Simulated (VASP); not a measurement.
# YSb in VASP: relaxing the cell with several functionals

Aim: the equilibrium cell of YSb in the rocksalt structure with r2SCAN, PBEsol and LDA. The results are then set beside those of the unnamed code from the same starts.

The runs shown are made with VASP 6.6.1. PAW datasets, plane waves, zero pressure. Computed at 0 K without zero-point motion; spin polarisation is off.

## Step 1: The cell

The cell comes from an earlier relaxation with PBE in another program.

The symmetry is Fm-3m (No. 225, cubic); conventional cell a = 6.210 Å, 29.93 Å³ an atom. Y has 6 Sb at 3.10 Å; Sb has 6 Y at 3.10 Å.

Coordinates:

```xyz
2
Lattice="0.0000 3.1049 3.1049 3.1049 0.0000 3.1049 3.1049 3.1049 0.0000" Properties=species:S:1:pos:R:3 pbc="T T T"
Y     0.0000    0.0000    0.0000
Sb    3.1049    3.1049    3.1049
```

## Step 2: Relaxation with r2SCAN

The input, INCAR:

```
ENCUT = 600.000000
SIGMA = 0.020000
EDIFF = 1.00e-07
EDIFFG = -5.00e-03
ALGO = Normal
METAGGA = R2SCAN
PREC = Accurate
IBRION = 2
ISIF = 3
ISMEAR = -1
NBANDS = 15
NELM = 120
NSW = 40
LASPH = .TRUE.
LCHARG = .FALSE.
LWAVE = .FALSE.
LREAL = .FALSE.
```

The input, KPOINTS:

```
KPOINTS created by Atomic Simulation Environment
0
Gamma
6 6 6
0 0 0
```

The input, POSCAR:

```
Y  Sb
 1.0000000000000000
     0.0000000000000000    3.1049348274999997    3.1049348274999997
     3.1049348274999997   -0.0000000000000000    3.1049348274999997
     3.1049348274999997    3.1049348274999997   -0.0000000000000000
 Y   Sb
   1   1
Cartesian
 -0.0000000000000000  0.0000000000000000  0.0000000000000000
  3.1049348274999993  3.1049348274999993  3.1049348274999993
```

Potentials: the recommended PBE PAW datasets, 16 valence electrons in the neutral cell.

## Step 3: PBEsol: cell and atoms

INCAR: that of step 2 with these lines changed.

```diff
@@ -4,4 +4,3 @@
 EDIFFG = -5.00e-03
-ALGO = Normal
-METAGGA = R2SCAN
+GGA = PS
 PREC = Accurate
```

KPOINTS is that of step 2.

POSCAR is that of step 2.

## Step 4: Relaxation with LDA

INCAR: that of step 3 with these lines changed.

```diff
@@ -4,3 +4,3 @@
 EDIFFG = -5.00e-03
-GGA = PS
+GGA = CA
 PREC = Accurate
```

KPOINTS is that of step 3.

POSCAR is that of step 3.

The run uses the recommended LDA PAW datasets (16 valence electrons a neutral cell).

Q: Predict the outcome of this session. Wanted: for each run, a; volume; space group; the unnamed code: volume.

The runs gave:

| level | a (Å) | volume (Å³/atom) | space group | unnamed code: volume (Å³/atom) |
| --- | --- | --- | --- | --- |
| r2SCAN | 6.213 | 29.982 | Fm-3m | 29.933 |
| PBEsol | 6.119 | 28.645 | Fm-3m | 28.622 |
| LDA | 6.063 | 27.859 | Fm-3m | 27.802 |

**Reading.** The r2SCAN run changed the volume by +0.2 % from its own start of 29.93 Å³/atom. LDA gives the smallest cell and r2SCAN the largest, 7.6 % apart in volume. A measured a is 6.1628 Å (powder; “Magnetoresistance and Shubnikov-de Hass oscillation in YSb”, 2016, arxiv:1604.05912); the misses are r2SCAN +0.8 %, PBEsol -0.7 %, LDA -1.6 %. 2 values of this kind are on record (6.1628 to 6.163 Å); this one was drawn at random. The two programs differ by at most 0.20 % in volume, much less than the spread of the functionals. Each program uses its own PAW datasets and cutoff. VASP's cell holds 16 valence electrons and the unnamed code's 26. LDA means the Perdew–Zunger form in VASP and the Perdew–Wang form in the unnamed code.

**Sources of the measured values.**

YSb is a semimetal with the cubic rock-salt structure, space group Fm-3m. Powder X-ray diffraction on crushed crystals grown from antimony flux gave a refined lattice parameter a = 6.1628 ± 0.0006 Å [1]. Zero-point motion and any thermal expansion make this parameter larger than that of a static lattice, by more than the refinement uncertainty.

Shubnikov–de Haas oscillations were measured on a flux-grown single crystal with a residual resistivity ratio of 63, with the field along [001]. The Fourier spectrum at 2.5 K shows two principal frequencies, 361 T for the α pocket and 877 T for the β pocket [1]. The frequencies are proportional to the extremal cross-sections of the Fermi surface normal to the field, so the β orbit encloses about 2.4 times the area of the α orbit. Lifshitz–Kosevich fits to the temperature dependence of the amplitudes gave cyclotron masses of 0.17 mₑ (α) and 0.27 mₑ (β) [1], which are averages over each orbit.

Angle-resolved photoemission at 30 K, with 53 eV photons on a cleaved (001) surface, places the top of a hole band at −0.75 eV and the bottom of an electron band at −0.30 eV at M̄, relative to the Fermi level [1]. The resulting band gap of 0.45 eV [1] is a local separation below the Fermi level, not a fundamental gap.

Sources

[1] "Magnetoresistance and Shubnikov-de Hass oscillation in YSb" (2016, arXiv:1604.05912)

“Magnetoresistance and Shubnikov-de Hass oscillation in YSb”, 2016, arxiv:1604.05912 reports, for a powder of YSb: lattice constant a 6.1628 ± 0.0006 Å.
